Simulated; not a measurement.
# What a change of settings does to a run on TiB

The cell is a database entry far from equilibrium at this level of theory, probably a faulty or high-pressure entry; it serves as a test geometry alone. It is an old determination, and later ones may differ. The listed cell was then made from it by scaling, straining or moving an atom.

First run: DFT, PBE, PAW with the program's default frozen-core files, scalar-relativistic.

Command: `dft run input.yaml --threads 1 --pin off --max-ram 2048MiB --backend cpu --events-out ev --progress --plain --runs-dir out` The run took 8.6 s on 1 thread of Arm Neoverse V2, with other jobs on the host, peak memory 0.38 GiB.

```yaml
crystal:
  lattice:
    - [0.0, 2.101, 2.101]
    - [2.101, 0.0, 2.101]
    - [2.101, 2.101, 0.0]
  atoms:
    - { symbol: Ti, position: [0.7541220847, 0.7541220847, 0.7541220847] }
    - { symbol: B, position: [0.0, 0.0, 0.0] }
kpoints:
  mp_grid: { grid: [13, 13, 13] }
scf:
  occupations: { method: fermi_dirac, width: 0.05 }
hamiltonian:
  xc: pbe
  pseudopotentials: { kind: paw }
output:
  forces: true
  stress: true
  eigenvalues: true
  efg: { contact_densities: true }
  write_density: true
  write_potential: true
  elf: true
  volumetric_format: npy
```

Result: converged; pressure 120.0 GPa; largest force 0.675 eV/Å; 6 SCF iterations.

Spin polarisation is left out, and whether a magnetic state lies lower isn't shown here.

The input is then changed:

```diff
@@ -12,6 +12,7 @@
   occupations: { method: fermi_dirac, width: 0.05 }
 hamiltonian:
-  xc: pbe
+  xc: lda
   pseudopotentials: { kind: paw }
+  hubbard: { sites: [{ species: Ti, l: d, u_eff: 3.0 }], double_counting: fll }
 output:
   forces: true
@@ -19,7 +20,4 @@
   eigenvalues: true
   efg: { contact_densities: true }
-  write_density: true
-  write_potential: true
-  elf: true
-  volumetric_format: npy
+accuracy: high
```

(1) Predict the outcome of the changed run.

Answers

(1) It converged; pressure 111.0 GPa; largest force 0.642 eV/Å; 10 SCF iterations.
